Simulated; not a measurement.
# SiO$_{2}$: moving Si off its site

SiO$_{2}$, I-42d, a = 4.748 Å, c = 7.488 Å (as given, not relaxed at this level: 3.5 GPa, forces to 0.13 eV/Å). This isn't the usual stable structure of the compound. The program: PBE, PAW, 420 eV, Γ-centred 8×8×8 mesh on 6 atoms, Gaussian smearing 0.05 eV; no spin polarisation.

```
Si O
1.0
    -2.37405    2.37405    3.74400
     2.37405   -2.37405    3.74400
     2.37405    2.37405   -3.74400
Si O
2 4
Direct
  0.00000 0.00000 0.00000
  0.75000 0.25000 0.50000
  0.99838 0.62500 0.87338
  0.37500 0.24838 0.37338
  0.75162 0.12500 0.12662
  0.87500 0.00162 0.62662
```

Atom 1 (Si) moves by x along the unit vector (0.000, 1.000, 0.000), with its periodic images; all else is held. y is the free energy of the cell over the start, F the force along the path summed over the moved atoms. Symmetry makes y even in x.

```tsv
x (Å)	y (meV)	F (eV/Å)
-0.200	?	?
-0.120	313.6	5.24
-0.040	34.8	1.74
0.000	0.0	0.00
0.060	78.3	-2.61
0.080	139.2	-3.48
0.100	217.6	-4.36
0.140	427.2	-6.12
0.160	558.4	-7.00
0.180	707.4	-7.89
```

**Question.** Fit y = c2 x² + c4 x⁴ to the energies of the other rows, give the force constant, and predict energy and force of the missing row.

**Answer.** Least squares on the rows shown. y = 21733 x² + 3100.3 x⁴. The force constant is 2 c2 = 43.5 eV/Å², for the cell as given, at 3.5 GPa (for all images moving together, not for a lone atom). The force −dy/dx at the missing row is 8.79 eV/Å (computed 8.79). At x = -0.200 the fit asked for gives 874.3 meV. The run gave 874.2 meV, so the fit is 0.1 meV too high, a small miss on the scale of the series.

Cost: 10 runs of about 6.4 core-minutes in all, on Arm Neoverse V2 (shared hosts).